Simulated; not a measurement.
Crystal: BaMn2Sb2.

```
Ba Sb Mn
1.0
    -2.26515    2.26515    6.47191
     2.26515   -2.26515    6.47191
     2.26515    2.26515   -6.47191
Ba Sb Mn
1 2 2
Direct
  0.00000 0.00000 0.00000
  0.36377 0.36377 0.00000
  0.63623 0.63623 0.00000
  0.25000 0.75000 0.50000
  0.75000 0.25000 0.50000
```

The cell is a database's computed one.

Base run:

```yaml
Program: an electronic-structure code
Functional: LDA
Potentials_or_basis: built-in PAW
Cutoff: 420 eV
Density_cutoff: 1680 eV
k_mesh: 6 × 6 × 6
Occupations: fermi-dirac, width 0.05 eV
Spin: non-collinear spin, ferromagnetic start, spin-orbit coupling
Starting_moments: "[[0.0, 0.0, 0.0], [0.0, 0.0, 0.0], [0.0, 0.0, 0.0], [4.0, 0.0, 0.0], [4.0, 0.0, 0.0]] μB"
```

Its results: band gap on the k mesh none (metal or under the smearing width); pressure -5.3 GPa; net moment 7.50 μB per cell; largest force 0.420 eV/Å.

Task: The run is repeated on the same cell with these changes: functional from LDA to PBEsol. What comes out?

Result: Band gap on the k mesh none (metal or under the smearing width); pressure -2.7 GPa; net moment 7.71 μB per cell; largest force 0.117 eV/Å.

PBEsol binds less tightly than LDA, so the same cell stands under more pressure.

Caveats: only a ferromagnetic start was run, and an antiferromagnetic order may lie lower in energy; the PAW data sets come from PBE, with cores solved anew for the run's functional, which leaves a small shift of forces and pressure.

Not every run made on this cell is shown here.

Wall-clock times with 5 atoms in the input: LDA band structure with spin-orbit coupling, 9.5 min; PBEsol band structure with spin-orbit coupling, 21 min. They ran on 2 threads of Intel Xeon at 2.5 GHz (Skylake/Cascade Lake). Launch command: `dft run input.yaml --threads 2 --pin off --max-ram 5632MiB --backend cpu --events-out ev --progress --plain --runs-dir out`. Each time covers all that its run computed. The hosts were shared with other jobs. The program was a development build.
